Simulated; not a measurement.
The cell is Ba2ZrO4 (started from an entry of an open crystallographic database); cell and atoms were relaxed with r2SCAN. Ba is surrounded by 9 O at 2.63–2.97 Å; Zr is surrounded by 6 O at 2.10–2.12 Å; O is surrounded by 1 Zr at 2.12 Å and 5 Ba at 2.63–2.97 Å; O is surrounded by 2 Zr at 2.10 Å and 4 Ba at 2.89 Å.

Space group I4/mmm (No. 139). a = 4.196 Å, b = 4.196 Å, c = 13.474 Å, α = 90.00°, β = 90.00°, γ = 90.00°
```json
{"atom": "Ba", "site": "4e", "symmetry": "4mm", "x": "0.0000", "y": "0.0000", "z": "0.3526"}
{"atom": "Zr", "site": "2a", "symmetry": "4/mmm", "x": "0.0000", "y": "0.0000", "z": "0.0000"}
{"atom": "O", "site": "4e", "symmetry": "4mm", "x": "0.0000", "y": "0.0000", "z": "0.1572"}
{"atom": "O", "site": "4c", "symmetry": "mmm.", "x": "0.0000", "y": "0.5000", "z": "0.0000"}
```

4 runs of a plane-wave code on this cell differ in the functional (and in the settings that go with it). Levels are in eV from each run's valence top; v1 is the last filled band, c1 the first empty one.

Run A, mean stress +1.9 GPa (compression positive):
```
point     v5     v3     v1    c1    c2    c3
    Γ  -0.88  -0.29  -0.14  3.12  3.84  3.84
    X  -0.46  -0.44  -0.11  4.49  4.88  6.06
    P  -0.50  -0.38  -0.25  4.68  4.68  6.04
    N  -1.49  -0.62  -0.22  4.54  5.14  5.50
    M  -0.93  -0.43  -0.23  3.14  3.51  4.57
    S  -1.33  -0.60  -0.23  4.58  5.32  5.43
```

Run B, mean stress 0.0 GPa (compression positive):
```
point     v5     v3     v1    c1    c2    c3
    Γ  -0.87  -0.30  -0.15  3.62  4.33  4.33
    X  -0.46  -0.44  -0.10  4.96  5.32  6.69
    P  -0.50  -0.38  -0.25  5.13  5.13  6.66
    N  -1.52  -0.64  -0.23  5.03  5.58  6.00
    M  -0.97  -0.42  -0.24  3.64  3.90  5.06
    S  -1.36  -0.62  -0.22  5.07  5.76  5.89
```

Run C, mean stress -1.1 GPa (compression positive):
```
point     v5     v3     v1    c1    c2    c3
    Γ  -0.88  -0.30  -0.18  4.61  5.33  5.33
    X  -0.48  -0.43  -0.08  5.93  6.36  7.61
    P  -0.49  -0.43  -0.23  6.14  6.14  7.59
    N  -1.58  -0.69  -0.27  6.12  6.66  7.17
    M  -0.99  -0.50  -0.24  4.63  4.91  6.14
    S  -1.43  -0.66  -0.22  6.17  6.82  7.00
```

Run D, mean stress -1.1 GPa (compression positive):
```
point     v5     v3     v1    c1    c2    c3
    Γ  -0.89  -0.30  -0.18  5.36  6.09  6.09
    X  -0.49  -0.44  -0.08  6.68  7.12  8.36
    P  -0.49  -0.44  -0.23  6.89  6.89  8.35
    N  -1.59  -0.69  -0.27  6.89  7.41  7.93
    M  -1.00  -0.51  -0.23  5.38  5.65  6.91
    S  -1.44  -0.67  -0.23  6.93  7.57  7.75
```

Question: Match the runs to PBE, r2SCAN, HSE06, PBE0.

Answer: A is PBE, B is r2SCAN, C is HSE06, D is PBE0. In order of the gap: PBE 3.12, r2SCAN 3.62, HSE06 4.61, PBE0 5.36 eV. The stress vanishes for r2SCAN, which relaxed the cell.

The values are computed, spin-unpolarised, and not measurements.

Spin-orbit coupling is left out.

The program warns that its thresholds are loose for a hybrid's stress.

Wall-clock times with 7 atoms in the input: PBE band structure, 10 s on 2 threads; r2SCAN single point, 18 s on 2 threads; PBE relaxation, 57 s on 2 threads; r2SCAN relaxation, 76 s on 2 threads; PBE0 single point, 3.5 min on one NVIDIA H100 GPU, with 2 threads; HSE06 single point, 3.6 min on one NVIDIA H100 GPU, with 2 threads. They ran on 2 threads of AMD EPYC 7R13 (Zen 3), plus one NVIDIA H100 GPU for 2 of the runs. This isn't a like-for-like benchmark. The hosts were shared with other jobs. The program was a development build.
